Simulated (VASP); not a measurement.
**HgS: relaxation of cell and atoms with PBE+D3(BJ)**

The system is HgS.

```xyz
6
Lattice="4.1450 0.0000 0.0000 -2.0725 3.5897 0.0000 0.0000 0.0000 9.4960" Properties=species:S:1:pos:R:3 pbc="T T T"
Hg    2.9836    0.0000    6.3307
Hg   -1.4918    2.5838    3.1653
Hg    0.5807    1.0058    0.0000
S     2.0265    0.0000    1.5827
S    -1.0132    1.7550    7.9133
S     1.0593    1.8347    4.7480
```

Measurements of this composition are mostly on another form, of space group No. 152.

* Program: VASP 6.6.1
* Task: relaxation of cell and atoms
* Functional: PBE
* Dispersion: D3(BJ)
* Potentials or basis: VASP PAW PBE potentials, release 64 (Hg, S)
* Cutoff: 600 eV
* k mesh: 9 × 9 × 3
* Occupations: gaussian, width 0.03 eV
* Spin: no spin polarisation
* Further INCAR settings: ALGO = Normal; EDIFF = 1e-06; IBRION = 2; EDIFFG = -0.01; NSW = 90; ISIF = 3

* Relaxed volume: 23.81 Å³/atom
* Relaxed cell: a = 4.163 Å, b = 4.163 Å, c = 9.517 Å, α = 90.00°, β = 90.00°, γ = 120.00°
* Space group after relaxing (to 0.05 Å): P3_221 (No. 154)
* Energy gained by relaxing: 6.9 meV/atom
* Ionic steps: 15
* Pressure after relaxing: 0.0 GPa
* Band gap on the k mesh: 1.22 eV, indirect (least direct gap 1.25 eV)
* Dispersion energy per atom: -0.343 eV

Forces in eV/Å, atoms in the order of the input:
```
Hg  -0.002  0.000  0.000
Hg   0.001 -0.001  0.000
Hg   0.001  0.001  0.000
S    0.002  0.000  0.000
S   -0.001  0.002  0.000
S   -0.001 -0.002  0.000
```

Step by step:
| step | energy change (eV) | largest force (eV/Å) | pressure (GPa) | volume (Å³) |
| --- | --- | --- | --- | --- |
| 1 | 0.0000 | 0.4198 | 2.25 | 141.29 |
| 2 | -0.0225 | 0.1268 | -1.39 | 148.17 |
| 3 | -0.0365 | 0.0709 | -0.10 | 145.46 |
| 4 | -0.0365 | 0.0776 | -0.09 | 145.38 |
| 5 | -0.0374 | 0.0647 | -0.03 | 145.16 |
| 6 | -0.0390 | 0.0263 | 0.01 | 144.49 |
| 7 | -0.0392 | 0.0333 | 0.04 | 144.20 |
| 8 | -0.0394 | 0.0313 | -0.08 | 144.31 |
| 9 | -0.0395 | 0.0299 | -0.15 | 144.39 |
| 10 | -0.0396 | 0.0293 | -0.16 | 144.35 |
| 11 | -0.0399 | 0.0266 | -0.13 | 144.22 |
| 12 | -0.0404 | 0.0217 | -0.10 | 143.96 |
| 13 | -0.0411 | 0.0120 | -0.04 | 143.43 |
| 14 | -0.0411 | 0.0083 | 0.09 | 142.39 |
| 15 | -0.0413 | 0.0025 | 0.03 | 142.85 |

Final structure:
```xyz
6
Lattice="4.1633 0.0000 0.0000 -2.0817 3.6055 0.0000 0.0000 0.0000 9.5167" Properties=species:S:1:pos:R:3 pbc="T T T"
Hg    2.9582    0.0000    6.3445
Hg   -1.4791    2.5619    3.1722
Hg    0.6026    1.0436    0.0000
S     2.0859    0.0000    1.5861
S    -1.0429    1.8064    7.9306
S     1.0387    1.7991    4.7583
```

Levels at points of the mesh, in eV from the valence-band top:
| k point | band 24 | band 25 | band 26 | band 27 | band 28 | band 29 | band 30 | band 31 |
| --- | --- | --- | --- | --- | --- | --- | --- | --- |
| (0.00, 0.00, 0.00) | -1.38 | -0.34 | -0.03 | -0.03 | 1.22 | 3.24 | 3.24 | 4.87 |

Wall time 5.1 min on 2 MPI ranks on Intel(R) Xeon(R) 6975P-C (Granite Rapids), on a shared host, peak memory 0.43 GiB a rank.

Caveat: spin-orbit coupling is left out, which moves the levels of the heavy elements; an odd mesh through Γ misses points on the zone boundary, where band edges often lie. As with any semilocal functional, this PBE gap is likely too small.
